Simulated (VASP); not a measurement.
Crystal: ThAs.

```
Th As
1.0
     0.00000    2.98600    2.98600
     2.98600    0.00000    2.98600
     2.98600    2.98600    0.00000
Th As
1 1
Cartesian
  0.0000 0.0000 0.0000
  2.9860 2.9860 2.9860
```

```yaml
Program: VASP 6.6.1
Task: single point
Functional: PBE
Potentials_or_basis: VASP PAW PBE potentials, release 64 (Th, As)
Cutoff: 520 eV
k_mesh: 8 × 8 × 8
Occupations: fermi-dirac, width 0.05 eV
Spin: no spin polarisation
```

On this cell: pressure 2.2 GPa; largest force zero by symmetry; band gap on the k mesh none (metal or under the smearing width).

The same run follows on a disturbed copy (atoms moved at random, drawn with an rms of 0.05 Å):

```
Th As
1.0
     0.00000    2.98600    2.98600
     2.98600    0.00000    2.98600
     2.98600    2.98600    0.00000
Th As
1 1
Direct
  0.00884 0.98963 0.01321
  0.49959 0.51753 0.48980
```

Q: What changes?

A: The energy (extrapolated to zero smearing) moves by +25.8 meV/atom; pressure 2.6 GPa; largest force 0.910 eV/Å; band gap on the k mesh none (metal or under the smearing width).

Forces in eV/Å, atoms in the order of the input:
```
Th   0.105 -0.788  0.442
As  -0.105  0.788 -0.442
```

Stress tensor (GPa, compression positive):
```
 2.23  0.04 -0.02
 0.04  3.17  0.18
-0.02  0.18  2.53
```

Caveats: spin-orbit coupling is left out, which moves the levels of the heavy elements.

Time and hardware: of two timed runs behind this (PBE single point; inputs of 2 atoms), the shorter needed 15 s of wall time and the longer 1.9 min, on one MPI rank of Intel Xeon Platinum 8559C (Emerald Rapids). Launch command: `mpirun -np 1 vasp_std > vasp.out`. The hosts were shared with other jobs.
